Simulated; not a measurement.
## CuI (distorted cell): a check of forces and pressure against finite differences, step by step

With the program's Python interface.

Interactive session:
```pycon
>>> import dft
>>> import numpy as np
>>> vectors0 = np.array([
...     [-0.10443, 3.07591, 3.11869],
...     [2.96733, -0.06239, 3.07666],
...     [3.03267, 3.09922, -0.12773],
... ])
>>> sites = [
...     ("Cu", (0.22684, 0.28502, 0.23305)),
...     ("I", (0.95024, 0.05486, 0.02633)),
... ]
>>> def make_crystal(cell):
...     crystal = dft.Crystal(lattice=dft.Lattice.of(cell))
...     for symbol, position in sites:
...         crystal = crystal.atom(symbol, position)
...     return crystal
...
>>> def solve(crystal):
...     return (
...         crystal.calculation()
...         .occupations("Fixed")  # whole-number filling, right only where there is a gap
...         .functional("lda")
...         .basis(540, xc_grid=2)
...         .kpoints(4, 4, 4)  # sampling of the Brillouin zone
...         .scf(tolerance=1e-09)
...         .forces()
...         .stress()  # GPa
...         .run(threads=1)
...     ).report
...
>>> centre = solve(make_crystal(vectors0))
DeckWarning: output.stress: scf.convergence.dr2_threshold = 1e-9 eV is looser than the 2e-10 eV advised for a printed stress (1e-10 eV for each atom of the cell: 2). What an SCF threshold leaves in a stress goes as its square root, and in the free energy as the threshold itself, and one threshold admits the most on a [...]
>>> start = make_crystal(vectors0)
>>> # central difference: F = -(E(+h) - E(-h)) / 2h
>>> print(f"force on atom 1 along x: analytic {centre['forces_ev_ang'][1][0]:.4f} eV/A")
force on atom 1 along x: analytic -0.2617 eV/A
>>> for h in (0.005, 0.02):
...     shift = np.eye(3)[0] * h @ np.linalg.inv(vectors0)
...     plus, minus = (solve(start.move(1, to=np.array(sites[1][1]) + sign * shift))["lagrangian_ev"] for sign in (1, -1))
...     print(f"  step {h} A: numerical {-(plus - minus) / (2 * h):.4f} eV/A")
...
  step 0.005 A: numerical -0.2617 eV/A
  step 0.02 A: numerical -0.2618 eV/A
>>> # P = -dF/dV; the difference feels the change of the plane-wave count with the cell
>>> volume = abs(np.linalg.det(vectors0))
>>> larger, smaller = (solve(make_crystal(vectors0 * (1 + sign * 0.005) ** (1 / 3)))["lagrangian_ev"] for sign in (1, -1))
>>> numerical = -(larger - smaller) / (0.01 * volume) * 160.21766
>>> print(f"pressure: analytic {np.trace(centre['stress_gpa']) / 3:.3f}, numerical {numerical:.3f} GPa")
pressure: analytic -5.023, numerical -5.022 GPa
```

What to keep in mind:
- The settings weren't tested for convergence.
- No spin polarisation was allowed.
- Energy and stress may still move on a finer k-point mesh.
- Of the deposited cell: the entry's cell lengths or inner coordinates differ somewhat from later room-temperature determinations.
- Pressure is positive in compression.
- Without a Hubbard U or exact exchange, semilocal functionals often make such 3d compounds metallic or too weakly gapped.
- The cell is a database structure, distorted on purpose.
- Warnings are shown shortened and without file and line.
- The central difference errs as the square of the step, so the shorter step is the fairer test; what remains comes from the finite grid and the SCF threshold.
- It ran for 41 s on 1 thread of Arm Neoverse V2 (shared host), peak memory 0.45 GiB.
